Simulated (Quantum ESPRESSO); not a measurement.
**MgTe: single point with PBE**

Crystal: MgTe.

```xyz
4
Lattice="4.5200 0.0000 0.0000 -2.2600 3.9144 0.0000 0.0000 0.0000 7.3300" Properties=species:S:1:pos:R:3 pbc="T T T"
Te    2.2785    1.3147    6.5512
Te    0.0286    2.6116    2.7888
Mg    2.2627    1.2591    3.6504
Mg   -0.0238    2.6745    0.0118
```

The cell isn't the ideal one: atoms moved at random, drawn with an rms of 0.05 Å.

```json
{
  "Program": "Quantum ESPRESSO 7.5",
  "Task": "single point",
  "Functional": "PBE",
  "Potentials or basis": "SSSP 1.3 efficiency PBE",
  "Cutoff": "748 eV",
  "Density cutoff": "5987 eV",
  "k mesh": "7 × 7 × 4",
  "Occupations": "fermi-dirac, width 0.05 eV",
  "Spin": "no spin polarisation",
  "Mixing beta": "0.5",
  "Most SCF iterations": "120",
  "SCF threshold": "8e-10 Ry"
}
```

* Pressure: 2.5 GPa
* Largest force: 0.720 eV/Å
* Band gap on the k mesh: 2.52 eV, direct

Forces in eV/Å, atoms in the order of the input:
```
Te  -0.205  0.297 -0.623
Te  -0.122 -0.240  0.045
Mg   0.121  0.255  0.422
Mg   0.207 -0.312  0.157
```

Stress tensor (GPa, compression positive):
```
 2.29  0.13  0.28
 0.13  3.81 -0.06
 0.28 -0.06  1.33
```

Levels at points of the mesh, in eV from the valence-band top:
| k point | band 5 | band 6 | band 7 | band 8 | band 9 | band 10 | band 11 | band 12 |
| --- | --- | --- | --- | --- | --- | --- | --- | --- |
| (0.00, 0.00, 0.00) | -0.64 | -0.24 | -0.14 | 0.00 | 2.52 | 2.85 | 5.07 | 5.19 |
| (0.00, 0.00, -0.50) | -0.56 | -0.50 | -0.42 | -0.36 | 3.39 | 3.41 | 5.26 | 5.33 |

Run time: 3.6 min on 1 thread of Arm Neoverse V1, with other jobs on the host, peak memory 0.47 GiB.

Caveat: spin-orbit coupling is left out, which moves the levels of the heavy elements; an odd mesh through Γ misses points on the zone boundary, where band edges often lie.
